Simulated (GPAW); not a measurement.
Crystal: NbW.

```xyz
2
Lattice="1.6174 -2.2736 0.0000 1.6174 2.2736 0.0000 0.0000 0.0000 4.5985" Properties=species:S:1:pos:R:3 pbc="T T T"
W     1.6174    0.0000    2.2992
Nb    0.0000    0.0000    0.0000
```

The cell comes from a database or a generator and needn't be the stable form of this composition.

- Program: GPAW 26.7.0
- Task: relaxation of cell and atoms
- Functional: PBEsol
- Dispersion: D3(BJ)+ATM
- Potentials or basis: PAW data sets generated in the run's folder for this functional
- Cutoff: 600 eV
- Basis: pw
- k mesh: 7 × 7 × 4
- Occupations: fermi-dirac, width 0.05 eV
- Spin: no spin polarisation

At the start: pressure -13.0 GPa; volume 16.91 Å³/atom.

Question: Where does the relaxation end?

Answer: Over 9 steps the energy falls by 41.4 meV/atom and the volume is 16.00 Å³/atom (-5.4 %); space group Cmmm (No. 65, to 0.05 Å).

Step by step:
```
step  energy change (eV)  largest force (eV/Å)  pressure (GPa)  volume (Å³)
   1              0.0000                0.0000          -12.97        33.82
   2             -0.0615                0.0000           -6.46        32.84
   3             -0.0808                0.0000            0.66        31.93
   4             -0.0814                0.0000            0.20        31.98
   5             -0.0824                0.0000           -0.28        32.04
   6             -0.0826                0.0000           -0.13        32.02
   7             -0.0827                0.0000            0.00        32.01
   8             -0.0827                0.0000            0.07        32.00
   9             -0.0828                0.0000            0.05        32.00
```

Final structure:
```
CELL_PARAMETERS angstrom
1.57808 -2.25790 0.00000
1.57808 2.25790 0.00000
0.00000 0.00000 4.49112
ATOMIC_POSITIONS crystal
W 0.50000 0.50000 0.50000
Nb 0.00000 0.00000 0.00000
```

Caveat: the real-space grid changes only in steps as the cell moves; pairwise dispersion overbinds metals, which lowers pressure and volume.

The GPAW run behind this (2 atoms in its input) needed 2.3 min of wall time on one thread of Arm Neoverse V2. The host was shared, so the time is rough.
